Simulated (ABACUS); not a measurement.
A run of ABACUS 3.10.1 is set up as follows.

The input INPUT:

```
INPUT_PARAMETERS
suffix              NiO2
calculation         scf
basis_type          lcao
pseudo_dir          ./
orbital_dir         ./
symmetry            1
dft_functional      pbe
ecutwfc             100
pseudo_rcut         10
nspin               2
nbands              20
ks_solver           genelpa
smearing_method     fd
smearing_sigma      0.00367493
scf_thr             1e-07
scf_nmax            100
mixing_type         broyden
mixing_beta         0.4
cal_force           1
cal_stress          1
out_mul             1
out_chg             1
out_pot             2
out_elf             1
```

The input STRU:

```
ATOMIC_SPECIES
Ni 58.6934 Ni.upf
O 15.9990 O.upf

NUMERICAL_ORBITAL
Ni_confined-atom_7au_3s2p2d1f.orb
O_confined-atom_6au_2s2p1d.orb

LATTICE_CONSTANT
1.8897261246

LATTICE_VECTORS
1.4021288975 0.8095194964 6.9742947559
-1.4021288975 0.8095194964 6.9742947559
0.0000000000 -1.6190389928 6.9742947559

ATOMIC_POSITIONS
Direct

Ni
0.0
1
0.0000000000 0.0000000000 0.0000000000 1 1 1 mag 1

O
0.0
2
0.3787890000 0.3787890000 0.3787890000 1 1 1 mag 0
0.6212110000 0.6212110000 0.6212110000 1 1 1 mag 0
```

KPT

```
K_POINTS
0
Gamma
11 11 11 0 0 0
```

Potentials or basis: PseudoDojo NC SR 0.4.1 PBE standard, DZP LCAO (the cutoffs set its grid).

Command:

```sh
$ OMP_NUM_THREADS=1 mpirun -np 4 abacus > log
```

(1) Estimate the absolute moment.

(2) What does it give for the band gap on the k mesh?

(3) What does it give for the largest force?

(4) Predict the Mulliken charges.

## Answers

(1) 0.00 μB per cell.

(2) 1.23 eV, indirect (least direct gap 1.50 eV).

(3) 0.187 eV/Å.

(4) Ni +0.35; O -0.18 e.

Caveat: the atomic orbitals were generated for these runs and aren't a published set; an odd mesh through Γ misses points on the zone boundary, where band edges often lie; the basis of atomic orbitals isn't converged, which shifts pressures, moduli and gaps.

The PBE single point behind this (3 atoms in its input) needed 69 s of wall time on 4 MPI ranks of Intel Xeon Platinum 8581C (Emerald Rapids). The host was shared, so the time is rough.
